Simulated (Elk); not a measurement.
BeTe, 2 atoms in the cell. It takes space group F-43m (No. 216, cubic). Conventional cell: a = 5.540 Å, b = 5.540 Å, c = 5.540 Å, α = 90.00°, β = 90.00°, γ = 90.00°. Te (site symmetry -43m) is surrounded by 4 Be at 2.40 Å. Be (site symmetry -43m) is surrounded by 4 Te at 2.40 Å. 

| Quantity | Value |
| --- | --- |
| Program | Elk 11.2.3 (patched build) |
| Task | band structure |
| Functional | LDA |
| Potentials or basis | APW+lo |
| rgkmax | 8 |
| k mesh | 8 × 8 × 8 |
| Occupations | fermi-dirac, width 0.05 eV |
| Spin | no spin polarisation |
| Band path | G-X-W-K-G-L-U-W-L-K |
| tasks | [0, 21] |
| Muffin-tin radii | Be 1.73, Te 2.5 bohr |
| gmaxvr | 14 |
| lmaxapw | 9 |
| lmaxo | 8 |
| nrmtscf | 1.5 |
| nempty | 8 |
| epspot | 1e-06 |
| epsengy | 1e-05 |
| maxscl | 120 |
| tforce | yes |

Potentials or basis: APW+lo.

The run is started by

```sh
$ OMP_NUM_THREADS=2 elk
```

Hardware: 2 threads of Arm Neoverse V2, with other jobs on the host.

**Question.** Estimate the wall time of this run.

**Answer.** Run time: 22 s on 2 threads of Arm Neoverse V2, on a shared host, peak memory 0.09 GiB. Counts: scf iterations 16, k points 43, basis 281.
